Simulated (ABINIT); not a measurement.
The system is TePt.

```xyz
4
Lattice="1.9816 1.1441 6.6610 -1.9816 1.1441 6.6610 0.0000 -2.2881 6.6610" Properties=species:S:1:pos:R:3 pbc="T T T"
Pt    0.0000    0.0000    2.5911
Pt    0.0000    0.0000   17.3920
Te    0.0000    0.0000    8.0332
Te    0.0000    0.0000   11.9499
```

| Quantity | Value |
| --- | --- |
| Program | ABINIT 10.8.3 (patched build) |
| Task | relaxation of cell and atoms |
| Functional | r2SCAN |
| Potentials or basis | JTH PAW PBE v2.0 |
| Cutoff | 517 eV |
| k mesh | 6 × 6 × 6 |
| Occupations | fermi-dirac, width 0.05 eV |
| Spin | no spin polarisation |

At the start: pressure 4.4 GPa; volume 22.65 Å³/atom.

How do energy, volume and symmetry change on relaxing?

Over 14 steps the energy falls by 13.5 meV/atom and the volume is 23.83 Å³/atom (+5.2 %); space group R-3m (No. 166, to 0.05 Å).

The path:
| step | energy change (eV) | largest force (eV/Å) | pressure (GPa) | volume (Å³) |
| --- | --- | --- | --- | --- |
| 1 | 0.0000 | 0.3050 | 4.41 | 90.60 |
| 2 | -0.0160 | 0.3515 | 0.98 | 91.83 |
| 3 | -0.0288 | 0.1351 | 1.63 | 91.76 |
| 4 | -0.0343 | 0.0625 | 1.60 | 92.08 |
| 5 | -0.0433 | 0.1568 | 1.05 | 93.13 |
| 6 | -0.0491 | 0.0937 | 0.45 | 94.21 |
| 7 | -0.0499 | 0.0655 | -0.54 | 94.93 |
| 8 | -0.0510 | 0.0130 | -0.13 | 94.78 |
| 9 | -0.0513 | 0.0174 | -0.04 | 94.76 |
| 10 | -0.0526 | 0.0457 | 0.21 | 94.85 |
| 11 | -0.0537 | 0.0342 | 0.24 | 95.10 |
| 12 | -0.0533 | 0.0953 | -0.09 | 95.29 |
| 13 | -0.0541 | 0.0263 | 0.13 | 95.26 |
| 14 | -0.0541 | 0.0189 | 0.08 | 95.30 |

Final structure:
```xyz
4
Lattice="2.0030 1.1564 6.8572 -2.0030 1.1564 6.8572 0.0000 -2.3129 6.8572" Properties=species:S:1:pos:R:3 pbc="T T T"
Pt    0.0000    0.0000    2.6995
Pt    0.0000    0.0000   17.8722
Te    0.0000    0.0000    8.3165
Te    0.0000    0.0000   12.2552
```

Caveat: the PAW data sets were made with another functional, which shifts forces and pressure a little.

A run of the r2SCAN cell relaxation behind this (4 atoms in its input) took 21 min (wall time) on 4 MPI ranks of AMD EPYC 9R45 (Zen 5). Command: `mpirun --bind-to none -np 4 abinit run.abi > log 2>&1`. The host was shared, so the time is rough.
